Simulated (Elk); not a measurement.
# Ge (Imma) in Elk: reference runs

How does Ge come out in PBE? The cell is run as given and disturbed.

Everything below comes from runs of Elk 11.2.3 (patched build). Logs are shortened: lines on timing, memory, paths and dates and some standing lists are left out, and cuts for length are marked.

## Step 1: The structure

Symmetry: Imma, No. 74, orthorhombic system. Conventional cell: a = 4.992 Å, b = 5.302 Å, c = 2.874 Å, α = 90.00°, β = 90.00°, γ = 90.00°. Ge (site symmetry mm2) is surrounded by 6 Ge at 2.68 to 2.87 Å.

This isn't the form of Ge at room conditions, which is diamond.

## Step 2: Single point, PBE

Contents of elk.in:

```
tasks
  0
  33
  43
  53

xctype
  20

rgkmax
  10.0

gmaxvr
  20.0

lmaxapw
  10

lmaxo
  10

nrmtscf
  1.5

nxlo
  2

lorbcnd
  .true.

nempty
  8

epspot
  1e-06

epsengy
  1e-05

maxscl
  120

stype
  3

swidth
  0.001837466

tforce
  .true.

plot3d
  0 0 0
  1 0 0
  0 1 0
  0 0 1
  20 20 20

tshift
  .false.

sppath
  './'

avec
  -4.71656365500 5.00940506390 2.71543628560
  4.71656365500 -5.00940506390 2.71543628560
  4.71656365500 5.00940506390 -2.71543628560

atoms
  1
  'Ge.in'
  2
  0.3140570000 0.0640570000 0.2500000000   0.000 0.000 0.000
  0.6859430000 0.9359430000 0.7500000000   0.000 0.000 0.000

ngridk
  11 11 11
```

Contents of Ge.in:

```
 'Ge'                                       : spsymb
 'germanium'                                : spname
  -32.0000                                  : spzn
   132414.6196                              : spmass
  0.353553E-06    2.3700    46.1060    500    : rminsp, rmt, rmaxsp, nrmt
  12                                        : nstsp
   1   0   1   2.00000  T                   : nsp, lsp, ksp, occsp, spcore
   2   0   1   2.00000  T
   2   1   1   2.00000  T
   2   1   2   4.00000  T
   3   0   1   2.00000  T
   3   1   1   2.00000  T
   3   1   2   4.00000  T
   3   2   2   4.00000  F
   3   2   3   6.00000  F
   4   0   1   2.00000  F
   4   1   1   1.00000  F
   4   1   2   1.00000  F
   1                                        : apword
    0.1500   0  F                           : apwe0, apwdm, apwve
   0                                        : nlx
   5                                        : nlorb
   0   2                                    : lorbl, lorbord
    0.1500   0  F                           : lorbe0, lorbdm, lorbve
    0.1500   1  F
   1   2                                    : lorbl, lorbord
    0.1500   0  F                           : lorbe0, lorbdm, lorbve
    0.1500   1  F
   2   2                                    : lorbl, lorbord
    0.1500   0  F                           : lorbe0, lorbdm, lorbve
    0.1500   1  F
   2   2                                    : lorbl, lorbord
    0.1500   0  F                           : lorbe0, lorbdm, lorbve
   -1.0759   0  T
   0   2                                    : lorbl, lorbord
    0.1500   0  F                           : lorbe0, lorbdm, lorbve
   -0.4380   0  T
```

Potentials or basis: APW+lo converged.

Started as:

```console
> OMP_NUM_THREADS=2 elk
```

INFO.OUT:

```text
┌─────────────────────────┐
│ Elk code version 11.2.3 │
└─────────────────────────┘

All units are atomic (Hartree, Bohr, etc.)

┌─────────────────────────────────────────────────┐
│ Ground-state run starting from atomic densities │
└─────────────────────────────────────────────────┘

Lattice vectors :
  -4.716563655       5.009405064       2.715436286
   4.716563655      -5.009405064       2.715436286
   4.716563655       5.009405064      -2.715436286

Reciprocal lattice vectors :
 -0.1159967582E-16  0.6271388745       1.156938452
  0.6660765938      0.1813635920E-16   1.156938452
  0.6660765938      0.6271388745      0.3224165741E-16

Unit cell volume      :    256.6323843
Brillouin zone volume :   0.9665585039

Muffin-tin inner radius fraction :   0.1000000000E-01

Nuclei treated as point charges

Species : 1 (Ge)
 parameters loaded from : Ge.in
 name : germanium
 nuclear charge    :   -32.00000000
 electronic charge :    32.00000000
 atomic mass :    132414.6196
 muffin-tin radius :    2.370000000
 number of radial points in muffin-tin :    749
 inner part over the whole radius :   0.9923019418E-02
 number on inner part of muffin-tin    :    535
 approximate nuclear radius :   0.7637961215E-04
 number of mesh points to nuclear radius :    269
 atomic positions (lattice), magnetic fields (Cartesian) :
  1 :   0.31405700  0.06405700  0.25000000    0.00000000  0.00000000  0.00000000
  2 :  -0.31405700 -0.06405700 -0.25000000    0.00000000  0.00000000  0.00000000

Total number of atoms per unit cell :    2
Total muffin-tin volume :    111.5227944
 ratio of muffin-tin to unit cell volume :   0.4345624373

Spin treatment :
 spin-unpolarised

Number of Bravais lattice symmetries :    8
Number of crystal symmetries         :    8
Crystal has inversion symmetry
Real symmetric eigensolver will be used

k-point grid :     11    11    11
k-point offset :    0.000000000       0.000000000       0.000000000
k-point set is reduced with full crystal symmetry group
Total number of k-points :      216

Muffin-tin radius times maximum |G+k| :    10.00000000
 using average radius
Maximum |G+k| for APW functions       :    4.219409283
Maximum (1/2)|G+k|²                   :    8.901707347
Maximum |G| for potential and density :    20.00000000
Constant for pseudocharge density :   12
 order of it for each species :   19
 order of it for pair densities of each species (exact exchange by exxq0 0: 23) :   19
Radial integration step length :    1

G-vector grid sizes :     48    48    48
Number of G-vectors :    34717

Maximum angular momentum used for
 APW functions            :   10
 outer part of muffin-tin :   10
 inner part of muffin-tin :    2

Total nuclear charge    :   -64.00000000
Total core charge       :    36.00000000
Total valence charge    :    28.00000000
Total excess charge     :    0.000000000
Total electronic charge :    64.00000000

Effective Wigner radius, rₛ :   0.9855552110

Number of empty states         :     16
Total number of valence states :     31
Total number of core states    :     36

Conduction state local-orbitals added automatically
Third-order local-orbitals added for an l without core states : F
Total number of local-orbitals :    304

Exchange-correlation functional :     20     0     0
 Perdew-Burke-Ernzerhof, Phys. Rev. Lett. 77, 3865 (1996)
 gradient requirement :    1
 generalised gradient approximation (GGA)

Smearing type :    3
[... 16 lines left out ...]

Energies :
 Fermi                       :     0.14967727297859
 sum of occupied eigenvalues :     -2419.5755936293
 electron kinetic            :      4286.0982905904
 core electron kinetic       :      3972.9124380396
 Coulomb                     :     -8325.2726016858
 Coulomb potential           :     -6493.7039074348
 nuclear-nuclear             :     -580.46707009136
 electron-nuclear            :     -9008.7110351960
 Madelung                    :     -5078.4206479684
 xc potential                :     -211.96997678487
 exchange                    :     -156.31124927270
 correlation                 :     -3.1432322013214
 electron entropic           :    -0.21895550635547E-03
 total energy                :     -4198.6290115250

Density of states at Fermi energy :    19.36704244
 (states/Hartree/unit cell)

Estimated indirect band gap :   0.4352312897E-03
 from k-point 29 to k-point 23
Estimated direct band gap   :   0.1995177262E-01
 at k-point 129

Charges :
 core                        :    36.00000000
 valence                     :    28.00000000
 interstitial                :    3.309500202
 muffin-tins (core leakage)
  species : 1 (Ge)
   atom 1                    :    30.34524990     (  0.4013124309E-03)
   atom 2                    :    30.34524990     (  0.4013124309E-03)
 total in muffin-tins        :    60.69049980
 total calculated charge     :    63.99919904
 total charge                :    64.00000000
 error                       :   0.8009616721E-03

┌─────────────────┐
│ Loop number : 2 │
└─────────────────┘

Energies :
 Fermi                       :     0.15062513493154
 sum of occupied eigenvalues :     -2419.5314670277
 electron kinetic            :      4285.2413709289
 core electron kinetic       :      3972.3751179794
 Coulomb                     :     -8325.2863786281
 Coulomb potential           :     -6493.6904387173
 nuclear-nuclear             :     -580.46707009136
 electron-nuclear            :     -9008.7487602970
 Madelung                    :     -5078.4411592694
 xc potential                :     -211.08239923929
 exchange                    :     -156.31247625711
 correlation                 :     -3.1432285929541
 electron entropic           :    -0.21902564533098E-03
 total energy                :     -4199.5009315749

Density of states at Fermi energy :    19.37339174
 (states/Hartree/unit cell)

Estimated indirect band gap :   0.4425031734E-03
 from k-point 29 to k-point 23
Estimated direct band gap   :   0.1992347043E-01
 at k-point 129

Charges :
 core                        :    36.00000000
 valence                     :    28.00000000
 interstitial                :    3.308746055
 muffin-tins (core leakage)
  species : 1 (Ge)
   atom 1                    :    30.34562697     (  0.4011664275E-03)
   atom 2                    :    30.34562697     (  0.4011664275E-03)
 total in muffin-tins        :    60.69125395
 total calculated charge     :    63.99919933
 total charge                :    64.00000000
 error                       :   0.8006714912E-03

RMS change in Kohn-Sham potential (target) :   0.1178946071     (  0.1000000000E-05)
Absolute change in total energy (target)   :   0.8719200500     (  0.1000000000E-04)

[... 13 loops left out; their totals and residuals stand in TOTENERGY.OUT and RMSDVS.OUT ...]

┌──────────────────┐
│ Loop number : 16 │
└──────────────────┘

Energies :
 Fermi                       :     0.26531192405049
 sum of occupied eigenvalues :     -2413.0528697798
 electron kinetic            :      4286.8722024067
 core electron kinetic       :      3972.5111948172
 Coulomb                     :     -8325.5433092353
 Coulomb potential           :     -6492.4474903962
 nuclear-nuclear             :     -580.46707009136
 electron-nuclear            :     -9010.1271963743
 Madelung                    :     -5079.3195640372
 xc potential                :     -207.47758179023
 exchange                    :     -156.36370718167
 correlation                 :     -3.1422420312146
 electron entropic           :    -0.23166188100768E-03
 total energy                :     -4198.1772877034

Density of states at Fermi energy :    20.67693891
 (states/Hartree/unit cell)

Estimated indirect band gap :   0.2485668696E-03
 from k-point 80 to k-point 23
Estimated direct band gap   :   0.1739251297E-01
 at k-point 129

Charges :
 core                        :    36.00000000
 valence                     :    28.00000000
 interstitial                :    3.242705159
 muffin-tins (core leakage)
  species : 1 (Ge)
   atom 1                    :    30.37864742     (  0.3925438382E-03)
   atom 2                    :    30.37864742     (  0.3925438382E-03)
 total in muffin-tins        :    60.75729484
 total calculated charge     :    63.99921634
 total charge                :    64.00000000
 error                       :   0.7836553465E-03

RMS change in Kohn-Sham potential (target) :   0.2113767321E-08 (  0.1000000000E-05)
Absolute change in total energy (target)   :   0.2924844011E-05 (  0.1000000000E-04)

Convergence targets achieved

┌──────────────────┐
│ Loop number : 17 │
└──────────────────┘

Energies :
 Fermi                       :     0.26531192310797
 sum of occupied eigenvalues :     -2413.0528697852
 electron kinetic            :      4286.8722024090
 core electron kinetic       :      3972.5111948260
 Coulomb                     :     -8325.5433092400
 Coulomb potential           :     -6492.4474904149
 nuclear-nuclear             :     -580.46707009136
 electron-nuclear            :     -9010.1271963656
 Madelung                    :     -5079.3195640326
 xc potential                :     -207.47758177925
 exchange                    :     -156.36370718113
 correlation                 :     -3.1422420313060
 electron entropic           :    -0.23166187978017E-03
 total energy                :     -4198.1772877054

Density of states at Fermi energy :    20.67693877
 (states/Hartree/unit cell)

Estimated indirect band gap :   0.2485668256E-03
 from k-point 80 to k-point 23
Estimated direct band gap   :   0.1739251294E-01
 at k-point 129

Charges :
 core                        :    36.00000000
 valence                     :    28.00000000
 interstitial                :    3.242705162
 muffin-tins (core leakage)
  species : 1 (Ge)
   atom 1                    :    30.37864742     (  0.3925438376E-03)
   atom 2                    :    30.37864742     (  0.3925438376E-03)
 total in muffin-tins        :    60.75729484
 total calculated charge     :    63.99921634
 total charge                :    64.00000000
 error                       :   0.7836553456E-03

┌──────────────────────────────┐
│ Self-consistent loop stopped │
└──────────────────────────────┘

Warning : core states of species 1 leak from the muffin-tin :   0.3925438376E-03

Wrote STATE.OUT

Warning : forces can be off the total's slope at a low rgkmax or by a GGA

Forces :
 species :    1 (Ge)
  atom :    1
   Hellmann-Feynman          :     0.00000000   -0.00000000   -0.01168459
   IBS                       :    -0.00000000    0.00000000    0.01277551
   total force               :    -0.00000000    0.00000000    0.00109092
   total magnitude           :     0.00109092
  atom :    2
   Hellmann-Feynman          :    -0.00000000    0.00000000    0.01168459
   IBS                       :     0.00000000   -0.00000000   -0.01277551
   total force               :     0.00000000   -0.00000000   -0.00109092
   total magnitude           :     0.00109092
```

Wall time 5.3 min (2 threads of Arm Neoverse V2, shared host); peak memory 0.28 GiB.

What came out:

- Free energy: -114238.2237 eV
- Largest force: 0.056 eV/Å
- Band gap on the k mesh: none (metal or under the smearing width)
- Density of states at the Fermi level: 0.76 states/eV per cell

Forces in eV/Å, atoms in the order of the input:
```
Ge   0.000  0.000  0.056
Ge   0.000  0.000 -0.056
```

Caveat: forces at this basis size can be off by some per cent; some core charge leaks from the spheres.

## Step 3: Single point, PBE (atoms moved at random, drawn with an rms of 0.05 Å)

Contents of elk.in:

```
tasks
  0

xctype
  20

rgkmax
  8.0

gmaxvr
  14.0

lmaxapw
  10

lmaxo
  10

nrmtscf
  1.5

nempty
  8

epspot
  1e-06

epsengy
  1e-05

maxscl
  120

stype
  3

swidth
  0.001837466

tforce
  .true.

sppath
  './'

avec
  -4.71656365500 5.00940506390 2.71543628560
  4.71656365500 -5.00940506390 2.71543628560
  4.71656365500 5.00940506390 -2.71543628560

atoms
  1
  'Ge.in'
  2
  0.2983960000 0.0372420000 0.2393350000   0.000 0.000 0.000
  0.6945250000 0.9475460000 0.7538390000   0.000 0.000 0.000

ngridk
  11 11 11
```

Ge.in: that of step 2 with these lines changed.

```diff
@@ -4,3 +4,3 @@
    132414.6196                              : spmass
-  0.353553E-06    2.3700    46.1060    500    : rminsp, rmt, rmaxsp, nrmt
+  0.353553E-06    2.3600    46.1060    500    : rminsp, rmt, rmaxsp, nrmt
   12                                        : nstsp
```

Potentials or basis: APW+lo.

Started as:

```console
> OMP_NUM_THREADS=2 elk
```

Run time: 5.3 min. Hardware: 2 threads of Arm Neoverse V2, shared host; peak memory 0.19 GiB.

Results (log left out):

| Property | Result |
| --- | --- |
| Free energy | -114238.1474 eV |
| Largest force | 0.173 eV/Å |
| Band gap on the k mesh | none (metal or under the smearing width) |
| Density of states at the Fermi level | 0.76 states/eV per cell |

Forces on the atoms (eV/Å):
```
Ge   0.167  0.004  0.043
Ge  -0.167 -0.004 -0.043
```

Levels at points of the mesh, in eV from the Fermi level:
```csv
k point,band 12,band 13,band 14,band 15,band 16,band 17
"(0.00, 0.00, 0.00)",-3.85,-2.36,-1.95,3.39,7.04,7.12
```

Caveat: forces at this basis size can be off by some per cent; some core charge leaks from the spheres.
